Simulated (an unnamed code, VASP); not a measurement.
# Cross-check of PbO between VASP and the unnamed code, part 2 of 2

Wanted: the spread between two codes on one cell, functional and k mesh. The cell is taken from a series of runs on this material, whose earlier steps may have relaxed, scaled, displaced or heated it; both programs get it as it stands.

VASP 6.6.1 and the unnamed code.

So far: Starting point; the unnamed code: single point, HSE06 with D3(BJ).

## Step 3: VASP: single point, HSE06 with D3(BJ)

Level of this step: HSE06 with D3(BJ); plane waves and PAW (Pb_d, O) (VASP).

The same cell, functional and mesh now go to VASP, with its own data sets.

Lines of VASP's logs that name or quote its potential files are left out.

The run reads the wave functions of an earlier VASP run, which isn't shown here.

The input, INCAR:

```
SYSTEM = PbO
PREC = Accurate
ENCUT = 520
EDIFF = 1E-06
NELM = 100
ISMEAR = 0
SIGMA = 0.01
LREAL = .FALSE.
ALGO = Normal
LHFCALC = .TRUE.
AEXX = 0.25
GGA = PE
HFSCREEN = 0.208
IVDW = 12
VDW_S6 = 1
VDW_S8 = 2.31
VDW_A1 = 0.383
VDW_A2 = 5.685
LASPH = .TRUE.
NBANDS = 49
PRECFOCK = Fast
LORBIT = 11
LWAVE = .FALSE.
LCHARG = .FALSE.
NCORE = 8
ISIF = 2
```

The input, POSCAR:

```
PbO
1.0
    0.0000000000      0.0000000000      5.4517000000
    5.7907900000      0.0000000000      0.0000000000
    0.0000000000      5.7051200000      0.0000000000
Pb O
4 4
Direct
    0.7524840000      0.4740810000      0.2689263714
    0.7524840000      0.9740810000      0.7310736286
    0.2524840000      0.5259190000      0.7310736286
    0.2524840000      0.0259190000      0.2689263714
    0.8670500000      0.1156670000      0.3794147489
    0.8670500000      0.6156670000      0.6205852511
    0.3670500000      0.3843330000      0.3794147489
    0.3670500000      0.8843330000      0.6205852511
```

The input, KPOINTS:

```
Automatic mesh
0
Gamma
2 2 2
0 0 0
```

Potentials, in the order of the species: Pb_d and O (PBE family, release 64).

Command:

```console
$ mpirun -np 8 vasp_std
```

Numbers of over 12 decimals in the logs are rounded to 6 here.

What it wrote:

```text
[banner, memory and clock lines left out]
running    8 mpi-ranks, on    1 nodes
 distrk:  each k-point on    8 cores,    1 groups
 distr:  one band on    8 cores,    1 groups

 POSCAR found type information on POSCAR PbO
 POSCAR found :  2 types and       8 ions
|                                                                             |
|           W    W    AA    RRRRR   N    N  II  N    N   GGGG   !!!           |
|           W    W   A  A   R    R  NN   N  II  NN   N  G    G  !!!           |
|           W    W  A    A  R    R  N N  N  II  N N  N  G       !!!           |
|           W WW W  AAAAAA  RRRRR   N  N N  II  N  N N  G  GGG   !            |
|           WW  WW  A    A  R   R   N   NN  II  N   NN  G    G                |
|           W    W  A    A  R    R  N    N  II  N    N   GGGG   !!!           |
|                                                                             |
|     For optimal performance we recommend to set                             |
|       NCORE = 2 up to number-of-cores-per-socket                            |
|     NCORE specifies how many cores store one orbital (NPAR=cpu/NCORE).      |
|     This setting can greatly improve the performance of VASP for DFT.       |
|     The default, NCORE=1 might be grossly inefficient on modern             |
|     multi-core architectures or massively parallel machines. Do your        |
|     Unfortunately you need to use the default for GW and RPA                |
|     calculations (for HF NCORE is supported but not extensively tested      |
|     yet).                                                                   |
|                                                                             |

 LDA part: xc-table for (Slater+PW92), standard interpolation
 found WAVECAR, reading the header
 POSCAR, INCAR and KPOINTS ok, starting setup
 FFT: planning ... GRIDC
 FFT: planning ... GRID_SOFT
 FFT: planning ... GRID
 reading WAVECAR
 the WAVECAR file was read successfully
 initial charge from wavefunction
 entering main loop
       N       E                     dE             d eps       ncg     rms          rms(c)
DAV:   1    -0.528237164539E+02   -0.52824E+02   -0.16681E+00   872   0.116E+01    0.119E+00
DAV:   2    -0.528419188117E+02   -0.18202E-01   -0.29651E-01  1011   0.253E+00    0.724E-01
DAV:   3    -0.528392040343E+02    0.27148E-02   -0.53343E-02  1231   0.123E+00    0.507E-01
DAV:   4    -0.528380411614E+02    0.11629E-02   -0.40257E-03  1074   0.553E-01    0.304E-01
DAV:   5    -0.528372579786E+02    0.78318E-03   -0.20511E-03  1145   0.305E-01    0.138E-01
DAV:   6    -0.528371383342E+02    0.11964E-03   -0.26969E-04  1034   0.116E-01    0.782E-02
DAV:   7    -0.528370840662E+02    0.54268E-04   -0.71540E-05  1173   0.687E-02    0.488E-02
DAV:   8    -0.528370822791E+02    0.17870E-05   -0.32016E-05  1005   0.324E-02    0.308E-02
DAV:   9    -0.528370828372E+02   -0.55802E-06   -0.59887E-06   892   0.195E-02
   1 F= -.55089892E+02 E0= -.55089892E+02  d E =-.662350E-57
```

Parts of OUTCAR (step 3):

```text
ion  position               nearest neighbor table
   1  0.752  0.474  0.269-   7 2.25   6 2.26   5 2.26   4 3.76   4 3.76   3 3.80   3 3.80   2 3.92
                             2 3.92   3 4.12   3 4.12
   2  0.752  0.974  0.731-   8 2.25   5 2.26   6 2.26   3 3.76   3 3.76   4 3.80   4 3.80   1 3.92
                             1 3.92   4 4.12   4 4.12
   3  0.252  0.526  0.731-   6 2.25   7 2.26   8 2.26   2 3.76   2 3.76   1 3.80   1 3.80   4 3.92
                             4 3.92   1 4.12   1 4.12
   4  0.252  0.026  0.269-   5 2.25   8 2.26   7 2.26   1 3.76   1 3.76   2 3.80   2 3.80   3 3.92
                             3 3.92   2 4.12   2 4.12
   5  0.867  0.116  0.379-   4 2.25   2 2.26   1 2.26
   6  0.867  0.616  0.621-   3 2.25   1 2.26   2 2.26
   7  0.367  0.384  0.379-   1 2.25   3 2.26   4 2.26
   8  0.367  0.884  0.621-   2 2.25   4 2.26   3 2.26

  LATTYP: Found a simple orthorhombic cell.
 ALAT       =     5.4517000000
 B/A-ratio  =     1.0464845828
 C/A-ratio  =     1.0621989471

 Subroutine GETGRP returns: Found  4 space group operations
 (whereof  1 operations were pure point group operations)

The static configuration has the point symmetry C_1 .
 The point group associated with its full space group is C_2v.

 Found      8 irreducible k-points:

   k-points           NKPTS =      8   k-points in BZ     NKDIM =      8   number of bands    NBANDS=     49

   dimension x,y,z NGX =    42 NGY =   48 NGZ =   42
   dimension x,y,z NGXF=    84 NGYF=   96 NGZF=   84

   ENCUT  =  520.0 eV  38.22 Ry    6.18 a.u.  10.14 10.77 10.61*2*pi/ulx,y,z

   NELECT =      80.0000    total number of electrons

 k-points in reciprocal lattice and weights: Automatic mesh
   0.00000000  0.00000000  0.00000000       0.125
   0.50000000  0.00000000  0.00000000       0.125
   0.00000000  0.50000000  0.00000000       0.125
   0.50000000  0.50000000  0.00000000       0.125
   0.00000000  0.00000000  0.50000000       0.125
   0.50000000  0.00000000  0.50000000       0.125
   0.00000000  0.50000000  0.50000000       0.125
   0.50000000  0.50000000  0.50000000       0.125

  exchange ACFDT corr.  =         0.00000000  see jH, gK, PRB 81, 115126

 average (electrostatic) potential at core
       1 -86.7801       2 -86.7801       3 -86.7801       4 -86.7801       5 -64.1927
       6 -64.1925       7 -64.1927       8 -64.1927

 E-fermi :   2.9864

 k-point     1 :       0.0000    0.0000    0.0000
  band No.  band energies     occupation
    ...
     36       0.7923      2.00000
     37       1.4194      2.00000
     38       1.5845      2.00000
     39       2.0717      2.00000
     40       2.8749      2.00000
     41       6.4887      0.00000
     42       6.7741      0.00000
     43       7.2944      0.00000
     44       8.4987      0.00000
     45       9.5846      0.00000
    ...

 k-point     2 :       0.5000    0.0000    0.0000
  band No.  band energies     occupation
    ...
     36       0.9276      2.00000
     37       1.0688      2.00000
     38       1.0688      2.00000
     39       2.1105      2.00000
     40       2.1105      2.00000
     41       7.2619      0.00000
     42       7.2619      0.00000
     43       8.1909      0.00000
     44       8.1909      0.00000
     45       8.5099      0.00000
    ...

 k-point     3 :       0.0000    0.5000    0.0000
  band No.  band energies     occupation
    ...
     36       1.1589      2.00000
     37       1.4421      2.00000
     38       1.4421      2.00000
     39       2.2139      2.00000
     40       2.2139      2.00000
     41       7.8319      0.00000
     42       7.8319      0.00000
     43       7.9756      0.00000
     44       7.9756      0.00000
     45       8.5209      0.00000
    ...

 Edisp (eV)   -2.25281

  Total      -5.91385    -4.60307    -5.79969     0.00000     0.00000     0.00000
  in kB     -52.60732   -40.94713   -51.59182     0.00000     0.00000     0.00000
  external pressure =      -48.38 kB  Pullay stress =        0.00 kB

  energy-cutoff  :      520.00
  volume of cell :      180.11
      direct lattice vectors                 reciprocal lattice vectors
     0.000000000  0.000000000  5.451700000     0.000000000  0.000000000  0.183429022
     5.790790000  0.000000000  0.000000000     0.172688010  0.000000000  0.000000000
     0.000000000  5.705120000  0.000000000     0.000000000  0.175281151  0.000000000

 POSITION                                       TOTAL-FORCE (eV/Angst)
 -----------------------------------------------------------------------------------
      2.74530      1.53426      4.10232        -0.235211      0.563432     -0.065728
      5.64070      4.17086      4.10232        -0.235211     -0.563432     -0.065728
      3.04549      4.17086      1.37647         0.235211     -0.563432     -0.065728
      0.15009      1.53426      1.37647         0.235211      0.563432     -0.065728
      0.66980      2.16461      4.72690         0.103803      0.148378      0.065728
      3.56520      3.54051      4.72690         0.103803     -0.148378      0.065728
      2.22559      2.16461      2.00105        -0.103803      0.148378      0.065728
      5.12099      3.54051      2.00105        -0.103803     -0.148378      0.065728
 -----------------------------------------------------------------------------------
    total drift:                                0.000121      0.000018      0.003613

  FREE ENERGIE OF THE ION-ELECTRON SYSTEM (eV)
  ---------------------------------------------------
  free  energy   TOTEN  =       -55.0898917600 eV

  energy  without entropy=      -55.0898917600  energy(sigma->0) =      -55.08989176

 total charge
# of ion       s       p       d       tot
------------------------------------------
    1        1.405   0.600   9.876  11.881
    2        1.405   0.600   9.876  11.881
    3        1.405   0.600   9.876  11.881
    4        1.405   0.600   9.876  11.881
    5        1.576   3.406   0.000   4.982
    6        1.576   3.406   0.000   4.982
    7        1.576   3.406   0.000   4.982
    8        1.576   3.406   0.000   4.982
--------------------------------------------------
tot         11.926  16.023  39.502  67.452

[... 3 further parts left out ...]
```

The k-mesh is coarse for exact exchange; levels may shift by about 0.1 eV on a finer one.

## Step 4: Comparison

Known differences besides the potentials themselves: exact exchange at q = 0 is treated differently, which shows on coarse meshes; VASP keeps PBE cores, the unnamed code makes them for the functional; fixed occupations in the unnamed code, narrow Gaussian smearing in VASP; the data sets hold 112 valence electrons in the unnamed code (on PAW files that the input asks for by source) and 80 in VASP; the cutoff is 930 eV in the unnamed code and 520 eV in VASP; VASP takes a coarser grid for exact exchange (PRECFOCK = Fast). Total energies have different zeros and are not compared.

The two programs side by side:

| quantity | unnamed code | VASP | difference |
| --- | --- | --- | --- |
| gap on the k mesh (eV) | 3.229 | 3.223 | +0.006 |

A gap on the mesh is an upper bound, since the band edges may lie between its points; neither run holds spin-orbit coupling, which can move the band edges of a compound of Pb.

## Step 5: Outcome

- difference in gap on the k mesh (single point, HSE06 with D3(BJ)): 0.0064 eV

In words: The difference in gap on the k mesh is 0.0064 eV (single point, HSE06 with D3(BJ)), within the 0.08 eV picked in this series as the mark of a large difference. The data sets hold unlike numbers of valence electrons (112 in the unnamed code and 80 in VASP), so part of the differences may come from the potentials. Such differences can come from data sets, numerical settings and the points named under the comparisons, not from the functional's error against experiment.

[Lines on the potential files, build, host, timing and source positions are cut from VASP's logs without a mark.]

[Logs are printed without paths, hosts, clocks, repeated set-up lines and the standing remarks that a program may print on its own settings, such as how far it seeks lower states.]

[Hosts, paths, dates, database ids (printed as entryN), source tags and the programs' standing remarks are cut or masked in the printed files.]

[VASP runs that did not converge can be left out without a line of their own.]
